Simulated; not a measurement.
**All-electron card of MgCd**

```
CELL_PARAMETERS angstrom
5.00510 0.00000 0.00000
0.00000 3.22710 0.00000
0.00000 0.00000 5.27700
ATOMIC_POSITIONS crystal
Mg 0.25000 0.50000 0.68200
Mg 0.75000 0.50000 0.31800
Cd 0.25000 0.00000 0.17700
Cd 0.75000 0.00000 0.82300
```

Atoms are numbered in the order listed.

The cell is COD entry 2310317, as deposited and not checked against the literature; nothing was relaxed.

All numbers are computed: DFT, PBE, all-electron LAPW, scalar-relativistic; DFT, PBE, PAW with the program's default frozen-core files, scalar-relativistic.

For LAPW: a Γ-centred 7×11×7 k mesh, Fermi–Dirac smearing of 0.05 eV, basis error target 0.5 meV/atom, no spin polarisation. PAW takes a cutoff of 420 eV at this cell. The runs share mesh, smearing and spin set-up. Values come from LAPW unless marked.

```json
{
  "Band gap": "none: bands cross the Fermi level, a metal",
  "Largest force": "0.068 eV/Å on Cd3",
  "Löwdin charges (with 2.21 e of the cell spilling out of the atomic basis, so their sizes and signs hang on that basis)": "Mg1 0.66, Cd3 0.45 e",
  "Bader charges (from the PAW run)": "Mg1 +1.31, Cd3 -1.31 e",
  "Volume per atom": "21.31 Å³"
}
```

(1) Predict this quantity. Stress xx, yy, zz (compression positive).

(2) Predict this quantity. Density of states at the Fermi level (0.2 eV bin).

(3) Pressure at this cell: what does the calculation give?

Answers

(1) 1.07, 0.03, 0.89 GPa.

(2) 0.92 states/eV per cell.

(3) 0.66 GPa.

Run times: of two timed runs behind this (inputs of 4 atoms), the shorter took 47 s of wall time and the longer 99 s, on one thread of Arm Neoverse V1. Launch command: `dft run input.yaml --threads 1 --pin off --max-ram 4096MiB --backend cpu --events-out ev --progress --plain --runs-dir out`. The hosts were shared with other jobs. The program was a development build.
